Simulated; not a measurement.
Wanted: the native input for a run.

| Item | Value |
| --- | --- |
| Task | single point |
| Functional | PBEsol |
| Potentials or basis | all-electron LAPW, scalar-relativistic |
| Cutoff | 362 eV (chosen from the basis error) |
| Basis error allowed | 0.001 eV/atom |
| k mesh | 11 × 11 × 11 |
| Occupations | fermi-dirac, width 0.05 eV |
| Spin | no spin polarisation |

The system is CoO.

```
CELL_PARAMETERS angstrom
1.50547 0.86918 2.43993
-1.50547 0.86918 2.43993
0.00000 -1.73837 2.43993
ATOMIC_POSITIONS crystal
Co 0.00000 0.00000 0.00000
O 0.50000 0.50000 0.50000
```

The cell is a database's computed one.

The input as run:

input.yaml

```yaml
crystal:
  lattice:
    - [1.5054695445, 0.8691832468, 2.4399269062]
    - [-1.5054695445, 0.8691832468, 2.4399269062]
    - [0.0, -1.7383664936, 2.4399269062]
  atoms:
    - { symbol: Co, position: [0.0, 0.0, 0.0] }
    - { symbol: O, position: [0.5, 0.5, 0.5] }
kpoints:
  mp_grid: { grid: [11, 11, 11] }
scf:
  occupations: { method: fermi_dirac, width: 0.05 }
hamiltonian:
  xc: pbesol
  pseudopotentials: { kind: all_electron, lapw: { basis_error: 0.001 } }
output:
  forces: true
  stress: true
  eigenvalues: true
```

Potentials or basis: all-electron LAPW, scalar-relativistic.

Run with:

```sh
$ dft run input.yaml --threads 2 --pin off --max-ram 6144MiB --backend cpu --events-out ev --progress --plain --runs-dir out
```

It gave:

```
Pressure               : -27.1 GPa
Band gap on the k mesh : none (metal or under the smearing width)
```

Caveat: an odd number of electrons without spin polarisation forces a metal; a magnetic or distorted state may lie lower; the run has no spin polarisation; semilocal functionals often make such compounds metallic where correlation or magnetic order opens a gap, which also shifts bond lengths.

Run time: 11 s on 2 threads of Arm Neoverse V1, with other jobs on the host, peak memory 0.47 GiB.
